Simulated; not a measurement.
# Computed properties of Ag2O

```yaml
crystal:
  lattice:
    - [3.21547, 0.00000, 0.00000]
    - [-1.60773, 2.78468, 0.00000]
    - [0.00000, 0.00000, 4.98855]
  atoms:
    - { symbol: Ag, position: [0.66667, 0.33333, 0.28738] }
    - { symbol: Ag, position: [0.33333, 0.66667, 0.71262] }
    - { symbol: O, position: [0.00000, 0.00000, 0.00000] }
```

Atom numbers follow the list: Ag1, Ag2, O3.

The cell is the one relaxed in the Materials Project (mp-7711), not relaxed further here; entries there can be hypothetical.

Methods: DFT, r2SCAN, all-electron LAPW, scalar-relativistic; DFT, r2SCAN, PAW with the program's default frozen-core files, scalar-relativistic.

For LAPW: a Γ-centred 13×13×7 k mesh, Fermi–Dirac smearing of 0.03 eV, basis error target 1 meV/atom, no spin polarisation. PAW takes a cutoff of 500 eV at this cell (files made with PBE, cores remade for this functional). The runs share mesh, smearing and spin set-up. Values come from LAPW unless marked.

```
Stress xx, yy, zz (compression positive)                                                                               : -4.56, -4.56, -6.32 GPa
Bader charges (from the PAW run)                                                                                       : Ag1 +0.49, O3 -0.99 e
Löwdin charges (with 0.22 e of the cell spilling out of the atomic basis, so their sizes and signs hang on that basis) : Ag1 0.59, O3 -0.97 e
Largest force                                                                                                          : 0.073 eV/Å on Ag1
Density of states at the Fermi level (0.2 eV bin)                                                                      : 2.08 states/eV per cell
Volume per atom                                                                                                        : 14.89 Å³
```

Band gap: what does the calculation give?

none: bands cross the Fermi level, a metal.

Give the computed value. Pressure at this cell.

-5.14 GPa.

Of two timed runs behind this (inputs of 3 atoms), the shorter needed 25 s of wall time and the longer 57 s, on one thread (processor not recorded). Launch command: `dft run input.yaml --threads 1 --pin off --max-ram 4096MiB --backend cpu --events-out ev --progress --plain --runs-dir out`. The program was a development build.
